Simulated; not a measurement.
Input and command of a calculation (plane waves; scalar-relativistic PAW potentials unless the input names others):

```yaml
crystal:
  lattice:
    - [0.0, 2.4977940733, 2.4977940733]
    - [2.4977940733, 0.0, 2.4977940733]
    - [2.4977940733, 2.4977940733, 0.0]
  atoms:
    - { symbol: Pb, position: [0.0, 0.0, 0.0] }
basis:
  ecutwfc: 500
kpoints:
  mp_grid: { grid: [14, 14, 14] }
hamiltonian:
  xc: r2scan
scf:
  occupations: { method: fermi_dirac, width: 0.3 }
  n_extra_bands: 0
  max_iter: 50
output:
  forces: true
  eigenvalues: true
  stress: true
```

```bash
dft run input.yaml --threads 1 --pin off --max-ram 2560MiB --backend cpu --events-out ev --progress --plain --runs-dir out
```

What will the program do with this input?

The program refuses it, because of too few bands (scf.n_extra_bands: not typed → 0). Also changed, but not at fault: scf.occupations: {"method": "gaussian", "width": 0.1} → {"method": "fermi_dirac", "width": 0.3}. With the sound run's settings it is accepted.

Abridged log:
```
Error: inconsistent input (scf.n_extra_bands, scf.occupations.method): n_bands = 7 leaves no empty band above the 7 bands per channel that the deck's 14 electrons occupy, and the occupations search for the Fermi level (a smearing at a finite width, or tetrahedra): a level found among occupied bands alone can fill a metal as an insulator; raise scf.n_extra_bands until at least 8 bands are solved (omitted, it auto-derives to 12) (see scf.n_extra_bands in the input reference)
```